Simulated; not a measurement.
HfH2: what a set of calculations says

Plane-wave DFT with scalar-relativistic PAW potentials. The crystal relaxes under PBE to I4/mmm with a = 3.491 Å, c = 4.308 Å, 8.75 Å³/atom. No spin polarisation.

```cif
data_structure
_symmetry_space_group_name_H-M 'I4/mmm'
_symmetry_Int_Tables_number 139
_cell_length_a 3.4912
_cell_length_b 3.4912
_cell_length_c 4.3084
_cell_angle_alpha 90.000
_cell_angle_beta 90.000
_cell_angle_gamma 90.000
_cell_volume 52.51
loop_
_atom_site_label
_atom_site_type_symbol
_atom_site_symmetry_multiplicity
_atom_site_Wyckoff_symbol
_atom_site_fract_x
_atom_site_fract_y
_atom_site_fract_z
_atom_site_occupancy
Hf1 Hf 2 a 0.00000 0.00000 0.00000 1
H1 H 4 d 0.00000 0.50000 0.25000 1
```

Each line comes from a run of its own, at the level named and at that level's relaxed cell.

- Compression. r2SCAN: B0 = 153 GPa, B' = 3.6.
- Elasticity. LDA: B = 161, G = 36, E = 99 GPa, ν = 0.40 (Hill); the softest strain has 14 GPa, and in a metal so soft a constant, and with it G and E, hangs on mesh and smearing.
- Under pressure. r2SCAN: at 90 GPa the volume is 72.1 % of its rest value, relaxed within the start's symmetry (group found there: I4/mmm).

All values are for 0 K without zero-point motion.

Spin–orbit coupling is left out, which can shift energies with elements as heavy as these.

Cost: 14 of the runs behind this (inputs of 3 atoms) took 35 s to 11 min of wall time each (median 51 s), on one thread of various AMD EPYC, Arm Neoverse and Intel Xeon processors. Among them: r2SCAN fixed-volume relaxation (4 runs), 35 to 53 s each; LDA elastic-constant run, 11 min. This isn't a like-for-like benchmark. The hosts were shared, so the times are rough. The program was a development build.
